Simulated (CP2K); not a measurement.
# CuO (Tenorite) (Cc) in CP2K: equation of state, part 2 of 2

CP2K 2026.2. The steps go on from the part before.

**6. Single point, PBEsol, 10.57 Å³/atom (volume scaled by 1.04)**

The input, cuo_eos.inp:

```
&GLOBAL
  PROJECT cuo_eos
  RUN_TYPE ENERGY_FORCE
  PRINT_LEVEL LOW
&END GLOBAL
&FORCE_EVAL
  METHOD QS
  STRESS_TENSOR ANALYTICAL
  &DFT
    BASIS_SET_FILE_NAME BASIS_MOLOPT_UZH
    POTENTIAL_FILE_NAME POTENTIAL_UZH
    WFN_RESTART_FILE_NAME previous-RESTART.kp
    &MGRID
      CUTOFF 600
      REL_CUTOFF 60
      NGRIDS 4
    &END MGRID
    &QS
      METHOD GPW
      EPS_DEFAULT 1.0E-10
    &END QS
    &KPOINTS
      SCHEME MONKHORST-PACK 10 10 5
      GAMMA_CENTERED T
      SYMMETRY T
      SYMMETRY_BACKEND SPGLIB
    &END KPOINTS
    &SCF
      SCF_GUESS RESTART
      EPS_SCF 1.0E-6
      MAX_SCF 100
      ADDED_MOS 20
      CHOLESKY OFF
      EPS_EIGVAL 1.0E-7
      &DIAGONALIZATION ON
        ALGORITHM STANDARD
      &END DIAGONALIZATION
      &MIXING ON
        METHOD BROYDEN_MIXING
        ALPHA 0.4
        BETA 1.5
        NBUFFER 8
      &END MIXING
      &SMEAR ON
        METHOD FERMI_DIRAC
        ELECTRONIC_TEMPERATURE [K] 580.226
      &END SMEAR
    &END SCF
    &XC
      &XC_FUNCTIONAL
        &GGA_X_PBE_SOL
        &END GGA_X_PBE_SOL
        &GGA_C_PBE_SOL
        &END GGA_C_PBE_SOL
      &END XC_FUNCTIONAL
    &END XC
    &PRINT
      &KPOINTS ON
      &END KPOINTS
      &MULLIKEN ON
      &END MULLIKEN
      &MO ON
        ENERGIES T
        OCCUPATION_NUMBERS T
        &EACH
          QS_SCF 0
        &END EACH
        ADD_LAST NUMERIC
      &END MO
    &END PRINT
  &END DFT
  &SUBSYS
    &CELL
      A 2.9421987174 0.0000000000 0.0000000000
      B 0.8937217816 2.8031758185 0.0000000000
      C -0.7039468772 -0.5144232954 5.1260155593
      PERIODIC XYZ
    &END CELL
    &COORD
      SCALED
      Cu  0.4968000000 0.0032000000 0.5000000000
      Cu  0.0032000000 0.4968000000 0.0000000000
      O   0.4056000000 0.5714000000 0.7537000000
      O   0.5714000000 0.4056000000 0.2537000000
    &END COORD
    &KIND Cu
      BASIS_SET TZVP-MOLOPT-PBE-GTH-q11
      POTENTIAL GTH-PBE-q11
    &END KIND
    &KIND O
      BASIS_SET TZVP-MOLOPT-PBE-GTH-q6
      POTENTIAL GTH-PBE-q6
    &END KIND
    &PRINT
      &ATOMIC_COORDINATES ON
      &END ATOMIC_COORDINATES
      &CELL ON
      &END CELL
    &END PRINT
  &END SUBSYS
  &PRINT
    &FORCES ON
    &END FORCES
    &STRESS_TENSOR ON
    &END STRESS_TENSOR
  &END PRINT
&END FORCE_EVAL
```

Potentials or basis: POTENTIAL_UZH Cu GTH-PBE-q11, O GTH-PBE-q6; TZVP-MOLOPT-PBE-GTH basis.

Command:

```
> OMP_NUM_THREADS=1 mpirun -n 4 cp2k.psmp -i cuo_eos.inp -o cuo_eos.out
```

cuo_eos.out:

```text

 CP2K| version string:                                       CP2K version 2026.2
 CP2K| Input file name                                               cuo_eos.inp

 GLOBAL| Force Environment number                                              1
 GLOBAL| Basis set file name                                    BASIS_MOLOPT_UZH
 GLOBAL| Potential file name                                       POTENTIAL_UZH
 GLOBAL| MM Potential file name                                     MM_POTENTIAL
 GLOBAL| Coordinate file name                                      __STD_INPUT__
 GLOBAL| Method name                                                        CP2K
 GLOBAL| Project name                                                    cuo_eos
 GLOBAL| Run type                                                   ENERGY_FORCE
 GLOBAL| FFT library                                                       FFTW3
 GLOBAL| Diagonalization library                                       ScaLAPACK
 GLOBAL| Cholesky decomposition library                                ScaLAPACK
 GLOBAL| DGEMM library                                                      BLAS
 GLOBAL| Direct generalized diagonalization requested                          F
 GLOBAL| Matrix multiplication library                                 ScaLAPACK
 GLOBAL| Global print level                                                  LOW
 GLOBAL| Total number of message passing processes                             4
 GLOBAL| Number of threads for this process                                    1
 GLOBAL| CPU model name                                                  UNKNOWN

 CELL| Volume [angstrom^3]:                                            42.276815
 CELL| Vector a [angstrom]:       2.942     0.000     0.000   |a| =     2.942199
 CELL| Vector b [angstrom]:       0.894     2.803     0.000   |b| =     2.942199
 CELL| Vector c [angstrom]:      -0.704    -0.514     5.126   |c| =     5.199635
 CELL| Angle (b,c), alpha [degree]:                                    97.780819
 CELL| Angle (a,c), beta  [degree]:                                    97.780819
 CELL| Angle (a,b), gamma [degree]:                                    72.316432
 CELL| Numerically orthorhombic:                                              NO
 CELL| Periodicity                                                           XYZ

 CELL_REF| Volume [angstrom^3]:                                        42.276815
 CELL_REF| Vector a [angstrom     2.942     0.000     0.000   |a| =     2.942199
 CELL_REF| Vector b [angstrom     0.894     2.803     0.000   |b| =     2.942199
 CELL_REF| Vector c [angstrom    -0.704    -0.514     5.126   |c| =     5.199635
 CELL_REF| Angle (b,c), alpha [degree]:                                97.780819
 CELL_REF| Angle (a,c), beta  [degree]:                                97.780819
 CELL_REF| Angle (a,b), gamma [degree]:                                72.316432
 CELL_REF| Numerically orthorhombic:                                          NO
 CELL_REF| Periodicity                                                       XYZ
[... 9 lines left out ...]
 TOTAL NUMBERS AND MAXIMUM NUMBERS

  Total number of            - Atomic kinds:                                   2
                             - Atoms:                                          4
                             - Shell sets:                                     4
                             - Shells:                                        34
                             - Primitive Cartesian functions:                 22
                             - Cartesian basis functions:                    116
                             - Spherical basis functions:                    102

  Maximum angular momentum of- Orbital basis functions:                        3
                             - Local part of the GTH pseudopotential:          2
                             - Non-local part of the GTH pseudopotential:      4

 MODULE QUICKSTEP: ATOMIC COORDINATES IN ANGSTROM

   Atom Kind Element         X             Y             Z       Z(eff)     Mass
[... 88 lines left out ...]
 Number of occupied orbitals:                                                 17
 Number of molecular orbitals:                                                37

 Number of orbital functions:                                                102
 Number of independent orbital functions:                                    102

 SCF WAVEFUNCTION OPTIMIZATION

  Step     Update method      Convergence         Total energy    Change
  ------------------------------------------------------------------------------
     1 NoMix/Diag. 0.40E+00     0.26389560      -127.2530028287 -1.27E+02
     2 Broy./Diag. 0.40E+00     0.10924902      -127.0125604127  2.40E-01
     3 Broy./Diag. 0.40E+00     0.02426450      -127.1473067881 -1.35E-01
     4 Broy./Diag. 0.40E+00     0.13879976      -127.1535693133 -6.26E-03
     5 Broy./Diag. 0.40E+00     0.02682318      -127.2322172861 -7.86E-02
     6 Broy./Diag. 0.40E+00     0.08997008      -127.1555277828  7.67E-02
     7 Broy./Diag. 0.40E+00     0.02514682      -127.1828551852 -2.73E-02
     8 Broy./Diag. 0.40E+00     0.01631924      -127.2680131526 -8.52E-02
     9 Broy./Diag. 0.40E+00     0.00620195      -127.2861527730 -1.81E-02
    10 Broy./Diag. 0.40E+00     0.00419563      -127.2672406607  1.89E-02
    11 Broy./Diag. 0.40E+00     0.00367776      -127.2516891431  1.56E-02
    12 Broy./Diag. 0.40E+00     0.00080968      -127.2567280093 -5.04E-03
    13 Broy./Diag. 0.40E+00     0.00101444      -127.2567762166 -4.82E-05
    14 Broy./Diag. 0.40E+00     0.00017676      -127.2555985003  1.18E-03
    15 Broy./Diag. 0.40E+00     0.00003994      -127.2556346137 -3.61E-05
    16 Broy./Diag. 0.40E+00     0.00001868      -127.2556483761 -1.38E-05
    17 Broy./Diag. 0.40E+00     0.00001072      -127.2557448025 -9.64E-05
    18 Broy./Diag. 0.40E+00     0.00000397      -127.2557638035 -1.90E-05
    19 Broy./Diag. 0.40E+00     0.00000360      -127.2557595953  4.21E-06
    20 Broy./Diag. 0.40E+00     0.00000084      -127.2557677354 -8.14E-06

  *** SCF run converged in    20 steps ***

  Electronic density on regular grids:        -34.0000011511       -0.0000011511
  Core density on regular grids:               33.9999999972       -0.0000000028
  Total charge density on r-space grids:       -0.0000011539
  Total charge density g-space grids:          -0.0000011539

  Overlap energy of the core charge distribution:               0.00000002329309
  Self energy of the core charge distribution:               -212.41984136823689
  Core Hamiltonian energy:                                     67.59153748839351
  Hartree energy:                                              39.53810397499856
  Exchange-correlation energy:                                -21.96485673556902
  Electronic entropic energy:                                  -0.00071111827714
  Fermi energy:                                                 0.19209961547365

  Total energy:                                              -127.25576773544319
  Total energy (extrapolated to T->0):                       -127.25541217630462

 MO| EIGENVALUES AND OCCUPATION NUMBERS FOR K POINT 1
 MO|
 MO|  Index      Eigenvalue [a.u.]        Eigenvalue [eV]             Occupation
 MO|      1              -0.486424             -13.236277               2.000000
 MO|      2              -0.484053             -13.171750               2.000000
 MO|      3              -0.049696              -1.352294               2.000000
 MO|      4              -0.045454              -1.236855               2.000000
 MO|      5              -0.012129              -0.330046               2.000000
 MO|      6              -0.004663              -0.126883               2.000000
[... 588 lines left out ...]
 MO|     36               1.321246              35.952924               0.000000
 MO|     37               1.367583              37.213815               0.000000
 MO| Sum:                                                              34.000001
 MO| E(Fermi):            0.192100 a.u.          5.227296 eV

 [... the levels of further k-points ...]

 !-----------------------------------------------------------------------------!
                     Mulliken Population Analysis

 #  Atom  Element  Kind  Atomic population                           Net charge
       1     Cu       1         10.199717                              0.800283
       2     Cu       1         10.199716                              0.800284
       3     O        2          6.800282                             -0.800282
       4     O        2          6.800285                             -0.800285
 # Total charge                             34.000000                  0.000000

 !-----------------------------------------------------------------------------!

 ENERGY| Total FORCE_EVAL ( QS ) energy [hartree]           -127.255766810004161

 FORCES| Atomic forces [hartree/bohr]
 FORCES|   Atom     x               y               z               |f|
 FORCES|      1 -5.45414818E-03 -1.12591162E-02  4.25466162E-03   1.32142944E-02
 FORCES|      2 -1.23839818E-02 -1.77627271E-03  4.25488531E-03   1.32144693E-02
 FORCES|      3  1.34272470E-02  5.37903641E-04 -5.09690558E-03   1.43721519E-02
 FORCES|      4  4.59126094E-03  1.26292987E-02 -5.09669124E-03   1.43720258E-02
 FORCES| Sum     1.80377965E-04  1.31813468E-04 -1.68404989E-03
 FORCES| Total atomic force                                       1.69880400E-03

 STRESS| Analytical stress tensor [bar]
 STRESS|                        x                   y                   z
 STRESS|      x       -5.06501772919E+04  -1.67679566357E+04  -6.09603318350E+03
 STRESS|      y       -1.67679566357E+04  -3.99580560786E+04  -4.45502988005E+03
 STRESS|      z       -6.09603318350E+03  -4.45502988005E+03  -7.72850426127E+04
 STRESS| 1/3 Trace                                            -5.59644253277E+04
 STRESS| Determinant                                          -1.33106648319E+14

 STRESS| Eigenvectors and eigenvalues of the analytical stress tensor [bar]
 STRESS|                        1                   2                   3
 STRESS| Eigenvalues  -8.05210011809E+04  -5.96677244121E+04  -2.77045503902E+04
 STRESS|      x           0.318050164955      0.742108733090     -0.590015864908
 STRESS|      y           0.232425374645      0.542307261689      0.807391651642
 STRESS|      z           0.919142283759     -0.393925706435     -0.000003986279
```

Results:

```
Free energy            : -3462.8055 eV
Pressure               : -5.6 GPa
Band gap on the k mesh : none (metal or under the smearing width)
Mulliken charges       : Cu +0.80; O -0.80 e
```

Caveat: the forces don't sum to zero, a sign of grid noise; Mulliken charges move with the basis; the potentials were made for another functional, which shifts forces and pressure; the basis of atomic orbitals isn't converged, which shifts pressures, moduli and gaps; the run has no spin polarisation; semilocal functionals often make such compounds metallic where correlation or magnetic order opens a gap, which also shifts bond lengths.

**7. Single point, PBEsol, 9.55 Å³/atom (volume scaled by 0.94)**

cuo_eos.inp: that of step 6 with these lines changed.

```diff
@@ -73,5 +73,5 @@
     &CELL
-      A 2.9421987174 0.0000000000 0.0000000000
-      B 0.8937217816 2.8031758185 0.0000000000
-      C -0.7039468772 -0.5144232954 5.1260155593
+      A 2.8447024049 0.0000000000 0.0000000000
+      B 0.8641063183 2.7102863397 0.0000000000
+      C -0.6806200284 -0.4973767329 4.9561536082
       PERIODIC XYZ
```

Command:

```
> OMP_NUM_THREADS=1 mpirun -n 4 cp2k.psmp -i cuo_eos.inp -o cuo_eos.out
```

Hardware: 4 MPI ranks of Arm Neoverse V1, shared host.

Results (log left out):

```yaml
Free_energy: -3462.7153 eV
Pressure: 14.6 GPa
Largest_force: 1.026 eV/Å
Band_gap_on_the_k_mesh: none (metal or under the smearing width)
Mulliken_charges: Cu +0.78; O -0.78 e
```

Caveat: Mulliken charges move with the basis; the potentials were made for another functional, which shifts forces and pressure; the basis of atomic orbitals isn't converged, which shifts pressures, moduli and gaps; the run has no spin polarisation; semilocal functionals often make such compounds metallic where correlation or magnetic order opens a gap, which also shifts bond lengths.

**8. Single point, PBEsol, 10.77 Å³/atom (volume scaled by 1.06)**

cuo_eos.inp: that of step 7 with these lines changed.

```diff
@@ -73,5 +73,5 @@
     &CELL
-      A 2.8447024049 0.0000000000 0.0000000000
-      B 0.8641063183 2.7102863397 0.0000000000
-      C -0.6806200284 -0.4973767329 4.9561536082
+      A 2.9609393419 0.0000000000 0.0000000000
+      B 0.8994144305 2.8210309230 0.0000000000
+      C -0.7084307362 -0.5176999652 5.1586662202
       PERIODIC XYZ
```

Command:

```
> OMP_NUM_THREADS=1 mpirun -n 4 cp2k.psmp -i cuo_eos.inp -o cuo_eos.out
```

Results (log left out):

- Free energy: -3462.7698 eV
- Pressure: -8.4 GPa
- Band gap on the k mesh: none (metal or under the smearing width)
- Mulliken charges: Cu +0.80; O -0.80 e

Caveat: the forces don't sum to zero, a sign of grid noise; Mulliken charges move with the basis; the potentials were made for another functional, which shifts forces and pressure; the basis of atomic orbitals isn't converged, which shifts pressures, moduli and gaps; the run has no spin polarisation; semilocal functionals often make such compounds metallic where correlation or magnetic order opens a gap, which also shifts bond lengths.

**9. Equation of state, PBEsol**

Potentials or basis: POTENTIAL_UZH Cu GTH-PBE-q11, O GTH-PBE-q6; TZVP-MOLOPT-PBE-GTH basis.

No new run: the results of the series are fitted here.

What came out:

```
Equilibrium volume                        : 10.22 Å³/atom
Bulk modulus at fixed shape and positions : 183 GPa
Pressure derivative of the bulk modulus   : 4.9 (rough: it moves with the points fitted)
```

Energy against volume, from the lowest point:
```tsv
volume (Å³/atom)	energy (meV/atom)
9.553	28.64
9.756	13.31
9.959	3.98
10.163	0.00
10.366	0.98
10.569	6.09
10.772	15.03
```

Caveat: the cell was scaled at fixed shape and fractional positions, which overstates the stiffness of a crystal with free parameters, most of all of layers and chains; the potentials were made for another functional, which shifts forces and pressure; the basis of atomic orbitals isn't converged, which shifts pressures, moduli and gaps; the run has no spin polarisation.
